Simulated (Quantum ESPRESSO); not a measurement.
Set up this calculation in Quantum ESPRESSO 7.5, as the native input.

| Item | Value |
| --- | --- |
| Task | single point |
| Functional | PBE |
| Potentials or basis | SG15 PBE 1.2 |
| Cutoff | 952 eV |
| Density cutoff | 3810 eV |
| k mesh | 2 × 2 × 2 |
| Occupations | fermi-dirac, width 0.05 eV |
| Spin | no spin polarisation |
| Mixing beta | 0.5 |
| Most SCF iterations | 120 |
| SCF threshold | 8e-10 Ry |

ScF3:

```xyz
4
Lattice="4.0125 0.0000 0.0000 0.0000 4.0125 0.0000 0.0000 0.0000 4.0125" Properties=species:S:1:pos:R:3 pbc="T T T"
Sc    0.0000    0.0000    0.0000
F     0.0000    0.0000    2.0062
F     0.0000    2.0062    0.0000
F     2.0062    0.0000    0.0000
```

One way to write it, as run:

pw.in

```
&CONTROL
  calculation = 'scf'
  prefix = 'pwscf'
  outdir = './tmp'
  pseudo_dir = './pseudo'
  tprnfor = .true.
  tstress = .true.
  disk_io = 'nowf'
/
&SYSTEM
  ibrav = 0
  nat = 4
  ntyp = 2
  ecutwfc = 70
  nbnd = 24
  occupations = 'smearing'
  smearing = 'fd'
  degauss = 0.00367493
/
&ELECTRONS
  conv_thr = 8d-10
  electron_maxstep = 120
  mixing_beta = 0.5
/
ATOMIC_SPECIES
Sc    44.9559 Sc_ONCV_PBE-1.2.upf
F     18.9984 F_ONCV_PBE-1.2.upf
CELL_PARAMETERS angstrom
   4.0124500000    0.0000000000    0.0000000000
   0.0000000000    4.0124500000    0.0000000000
   0.0000000000    0.0000000000    4.0124500000
ATOMIC_POSITIONS crystal
Sc     0.0000000000    0.0000000000    0.0000000000
F      0.0000000000    0.0000000000    0.5000000000
F      0.0000000000    0.5000000000    0.0000000000
F      0.5000000000    0.0000000000    0.0000000000
K_POINTS automatic
2 2 2 0 0 0
```

Potentials or basis: SG15 PBE 1.2.

The run is started by

```sh
$ OMP_NUM_THREADS=1 mpirun -n 2 pw.x -in pw.in > pw.out
```

Results of the run:

The band gap on the k mesh is 6.27 eV, indirect (least direct gap 6.80 eV).

Caveat: the k mesh is coarse (spacing up to 0.78 Å⁻¹), so the values aren't converged.

Run time: 5.5 s on 2 MPI ranks on Arm Neoverse V1 (shared host), peak memory 0.12 GiB a rank.
